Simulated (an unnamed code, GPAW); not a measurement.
## A script for Ba$_{2}$H$_{3}$I (GLLB-SC)

These are simulated results from GPAW 26.7.0, not measurements. The cell began as a database structure and was relaxed with r2SCAN in plane waves (unnamed code). It may be hypothetical. All runs are without spin polarisation.

It is trigonal, P-3m1 (No. 164); a = 4.510 Å, c = 8.100 Å in the conventional setting, 23.78 Å³ an atom. Ba has 7 H at 2.62–3.00 Å and 3 I at 3.65 Å; H has 4 Ba at 2.62–2.65 Å; H has 6 Ba at 3.00 Å; I has 6 Ba at 3.65 Å.

GLLB-SC is a model potential. Its fundamental gap is the Kohn-Sham gap plus a derivative discontinuity, which the script evaluates at the band edges among the listed k points. Its total energy isn't variational and serves nothing here.

run.py reads:

```python
import json
from ase import Atoms
from gpaw import GPAW, PW, FermiDirac

atoms = Atoms(['Ba', 'Ba', 'H', 'H', 'H', 'I'],
              cell=[[4.50995558, 0.0, 0.0], [-2.25497779, 3.9057361, 0.0], [0.0, 0.0, 8.09993747]],
              scaled_positions=[[0.666666667, 0.333333333, 0.684015468], [0.333333333, 0.666666667, 0.315984532], [0.666666667, 0.333333333, 0.356463559], [0.333333333, 0.666666667, 0.643536441], [0.0, 0.0, 0.5], [0.0, 0.0, 0.0]],
              pbc=True)
calc = GPAW(mode=PW(400), xc='GLLBSC', kpts={'size': (6, 6, 2), 'gamma': True},
            occupations=FermiDirac(0.02), maxiter=100, legacy_gpaw=True, txt='gpaw.txt')
atoms.calc = calc
res = {'energy': atoms.get_potential_energy(force_consistent=True)}
res['electrons'] = calc.get_number_of_electrons()
res['k'] = calc.get_ibz_k_points().tolist()
res['levels'] = [calc.get_eigenvalues(kpt=i).tolist() for i in range(len(res['k']))]
points = [[0.0, 0.0, 0.0], [0.5, 0.0, 0.0], [0.333333, 0.333333, 0.0], [0.0, 0.0, 0.5], [0.5, 0.0, 0.5], [0.333333, 0.333333, 0.5], [0.0, 0.5, 0.5]]
bands = calc.fixed_density(kpts=points, symmetry='off', nbands=round(res['electrons']) // 2 + 6, convergence={'bands': -2}, txt='bands.txt')
res['points'] = [bands.get_eigenvalues(kpt=i).tolist() for i in range(len(points))]
homo, lumo = bands.get_homo_lumo()
potential = calc.hamiltonian.xc.response.calculate_discontinuity_potential(homo, lumo)
res['discontinuity'] = bands.hamiltonian.xc.response.calculate_discontinuity(potential)
json.dump(res, open('results.json', 'w'))
print('free energy (eV):', round(res['energy'], 5))
```

Command: `python run.py`.

The log gpaw.txt, trimmed of paths, versions and times, then the last line on the terminal. An iter line gives the energy in eV and the logarithms of the changes of orbitals (plane waves alone) and density (c: converged):

```
___ ___ ___ _ _ _
 |   |   |_  | | | |

 | | | | | . | | | |

 |__ |  _|___|_____|  26.7.0
 |___|_|

Input parameters:
  kpts: {gamma: True,
         size: (6, 6, 2)}
  maxiter: 100
  mode: {ecut: 400.0,
         name: pw}
  occupations: {fixmagmom: False,
                name: fermi-dirac,
                width: 0.02}
  xc: GLLBSC

System changes: positions, numbers, cell, pbc, initial_charges, initial_magmoms

Initialize ...

species:
  Ba:
    name:    Barium
    Z:       56.0
    valence: 10
    core:    46
    charge:  0.0  # [|e|]
    compensation charges:
      type: gauss
      rc: 0.37  # [Å]
      lmax: 2
    cutoffs:
      filter: 2.06  # [Å]
      core: 2.33  # [Å]
    projectors
    | kind |    occ | energy [eV] | rcut [Å] |

    |------|--------|-------------|----------|

    |   5s |  2.000 |     -33.195 |    1.164 |

    |   6s |  2.000 |      -4.543 |    1.164 |

    |   5p |  6.000 |     -18.426 |    1.164 |

    |    p |        |       0.000 |    1.164 |

    |    d |        |       0.000 |    1.164 |

    |    d |        |      27.211 |    1.164 |

    Using partial waves for Ba as LCAO basis

  H:
    name:    Hydrogen
    Z:       1.0
    valence: 1
    core:    0
    charge:  0.0  # [|e|]
    compensation charges:
      type: gauss
      rc: 0.15  # [Å]
      lmax: 2
    cutoffs:
      filter: 0.85  # [Å]
      core: 0.53  # [Å]
    projectors
    | kind |    occ | energy [eV] | rcut [Å] |

    |------|--------|-------------|----------|

    |   1s |  1.000 |     -10.450 |    0.476 |

    |    s |        |      16.761 |    0.476 |

    |    p |        |       0.000 |    0.476 |

    Using partial waves for H as LCAO basis

  I:
    name:    Iodine
    Z:       53.0
    valence: 7
    core:    46
    charge:  0.0  # [|e|]
    compensation charges:
      type: gauss
      rc: 0.37  # [Å]
      lmax: 2
    cutoffs:
      filter: 2.06  # [Å]
      core: 2.96  # [Å]
    projectors
    | kind |    occ | energy [eV] | rcut [Å] |

    |------|--------|-------------|----------|

    |   5s |  2.000 |     -20.049 |    1.164 |

    |   5p |  5.000 |     -10.166 |    1.164 |

    |    s |        |       7.162 |    1.164 |

    |    p |        |      17.045 |    1.164 |

    |    d |        |       0.000 |    1.164 |

    Using partial waves for I as LCAO basis

Reference energy: -635877.706805  # eV

Spin-paired calculation

Convergence criteria:
 Maximum [total energy] change in last 3 cyles: 0.0005 eV / valence electron
 Maximum integral of absolute [dens]ity change: 0.0001 electrons / valence electron
 Maximum integral of absolute [eigenst]ate change: 4e-08 eV^2 / valence electron
 Maximum number of scf [iter]ations: 100
 (Square brackets indicate name in SCF output, whereas a 'c' in
 the SCF output indicates the quantity has converged.)

Symmetries present (total): 4

  ( 1  0  0)  ( 1  0  0)  (-1  0  0)  (-1  0  0)
  ( 0  1  0)  (-1 -1  0)  ( 1  1  0)  ( 0 -1  0)
  ( 0  0  1)  ( 0  0 -1)  ( 0  0  1)  ( 0  0 -1)

72 k-points: 6 x 6 x 2 Monkhorst-Pack grid + [1/12,1/12,1/4]
26 k-points in the irreducible part of the Brillouin zone
       k-points in crystal coordinates                weights
   0:     0.00000000    0.00000000    0.00000000          1/72
   1:     0.00000000    0.00000000    0.50000000          1/72
   2:     0.00000000    0.16666667    0.00000000          2/72
   3:     0.00000000    0.16666667    0.50000000          2/72
   4:     0.00000000    0.33333333    0.00000000          2/72
   5:     0.00000000    0.33333333    0.50000000          2/72
   6:     0.00000000    0.50000000    0.00000000          1/72
   7:     0.00000000    0.50000000    0.50000000          1/72
   8:     0.16666667    0.00000000    0.00000000          4/72
   9:     0.16666667    0.00000000    0.50000000          4/72
          ...
  25:     0.50000000    0.50000000    0.50000000          2/72

Wave functions: Plane wave expansion
  Cutoff energy: 400.000 eV
  Number of coefficients (min, max): 2577, 2625
  Pulay-stress correction: 0.000000 eV/Ang^3 (de/decut=0.000000)
  Using FFTW library
  ScaLapack parameters: grid=1x1, blocksize=None
  Wavefunction extrapolation:
    Improved wavefunction reuse through dual PAW basis

Occupation numbers: Fermi-Dirac:
  width: 0.0200  # eV

Eigensolver
   Davidson(niter=2)

Densities:
  Coarse grid: 21*21*40 grid
  Fine grid: 42*42*80 grid
  Total Charge: 0.000000

Density mixing:
  Method: separate
  Backend: msr1
  Linear mixing parameter: 0.05
  old densities: 10
  Width of damping distribution: 1.1
  Damping of long wavelength oscillations: 20

Hamiltonian:
  XC and Coulomb potentials evaluated on a 42*42*80 grid
  Using the GLLBSC Exchange-Correlation functional
  External potential:
    NoExternalPotential

XC parameters: GLLBSC functional being used consists of
  -----------------------------------------------------------------------
  | Weight | Module     | Description                                   |

  -----------------------------------------------------------------------
  |  1.000 | SCREENING  | GGA_X_PBE_SOL with 2 nearest neighbor stencil |

  |  1.000 | RESPONSE   | eps=0.0500 eV                                 |

  |  1.000 | XC         | GGA_C_PBE_SOL with 2 nearest neighbor stencil |

  -----------------------------------------------------------------------

Total number of cores used: 1

Number of atoms: 6
Number of atomic orbitals: 17
Number of bands in calculation: 17
Number of valence electrons: 30
Bands to converge: occupied

... initialized

Initializing position-dependent things.

Density initialized from atomic densities
Creating initial wave functions:
  17 bands from LCAO basis set
Positions:
   0 Ba     2.254978    1.301912    5.540483    ( 0.0000,  0.0000,  0.0000)
   1 Ba    -0.000000    2.603824    2.559455    ( 0.0000,  0.0000,  0.0000)
   2 H      2.254978    1.301912    2.887333    ( 0.0000,  0.0000,  0.0000)
   3 H     -0.000000    2.603824    5.212605    ( 0.0000,  0.0000,  0.0000)
   4 H      0.000000    0.000000    4.049969    ( 0.0000,  0.0000,  0.0000)
   5 I      0.000000    0.000000    0.000000    ( 0.0000,  0.0000,  0.0000)

Unit cell:
           periodic     x           y           z      points  spacing
  1. axis:    yes    4.509956    0.000000    0.000000    21     0.1860
  2. axis:    yes   -2.254978    3.905736    0.000000    21     0.1860
  3. axis:    yes    0.000000    0.000000    8.099937    40     0.2025

  Lengths:   4.509956   4.509956   8.099937
  Angles:   90.000000  90.000000 120.000000

Effective grid spacing dv^(1/3) = 0.2007

iter:   1   -29.840707
iter:   2   -23.998286   -0.72  -0.90
iter:   3   -24.511659   -2.27  -1.02
iter:   4   -21.819416   -1.09  -1.11
iter:   5   -22.072142   -1.86  -1.55
iter:   6   -21.907888   -2.63  -1.69
iter:   7   -21.708112   -2.62  -1.77
iter:   8   -21.614835   -3.00  -2.08
iter:   9   -21.602860   -3.62  -2.39
iter:  10   -21.601715c  -4.62  -2.40
iter:  11   -21.597027c  -4.75  -2.45
iter:  12   -21.599252c  -5.36  -2.57
iter:  13   -21.604232c  -5.42  -2.60
iter:  14   -21.605916c  -5.76  -2.79
iter:  15   -21.612342c  -5.58  -2.92
iter:  16   -21.616366c  -5.85  -3.28
iter:  17   -21.616400c  -6.92  -3.99
iter:  18   -21.616774c  -7.34  -4.28c
iter:  19   -21.616808c  -8.17c -4.87c

Converged after 19 iterations.

Energy contributions relative to reference atoms: (reference = -635877.706805)

Kinetic:        +59.403698
Potential:      -53.547959
External:        +0.000000
XC:             -27.441206
Entropy (-ST):   -0.000000
Local:           -0.031341
SIC:             +0.000000
--------------------------
Free energy:    -21.616808
Extrapolated:   -21.616808

GLLBSC response reference energy: 3.92290 eV (from HOMO)

Showing only first 2 kpts
 Kpt  Band  Eigenvalues  Occupancy
  0    13      2.26708    2.00000
  0    14      3.89298    2.00000
  0    15      7.79366    0.00000
  0    16      9.43343    0.00000

  1    13      2.25317    2.00000
  1    14      3.92285    2.00000
  1    15      7.84739    0.00000
  1    16      9.04213    0.00000

Fermi level: 4.32128

Gap: 3.384 eV
Transition (v -> c):
  (s=0, k=1, n=14, [0.00, 0.00, 0.50]) -> (s=0, k=25, n=15, [0.50, 0.50, 0.50])
Direct/indirect transitions are different
Direct gap: 3.901 eV
Transition at: (s=0, k=0, n=14, [0.00, 0.00, 0.00])

free energy (eV): -21.61681
```

The gap in the log is over the mesh alone; results.json adds the listed points. GLLB-SC gives a gap of 4.77 eV (3.384 eV Kohn-Sham over the listed points plus 1.386 eV discontinuity). On the same cell, plane-wave PBE (unnamed code, 6×6×4 k points and the special points) gives a gap of 2.33 eV and r2SCAN a gap of 2.75 eV; on shared hosts these took about 6.2 and 14 core-seconds on the 6-atom cell. Spin-orbit coupling, left out in all these runs, can cut or reorder the gap by tenths of an eV, up to about 1 eV with Pb or Bi.

Spin-orbit coupling is left out, which matters wherever the heavy atoms make up the band edges.
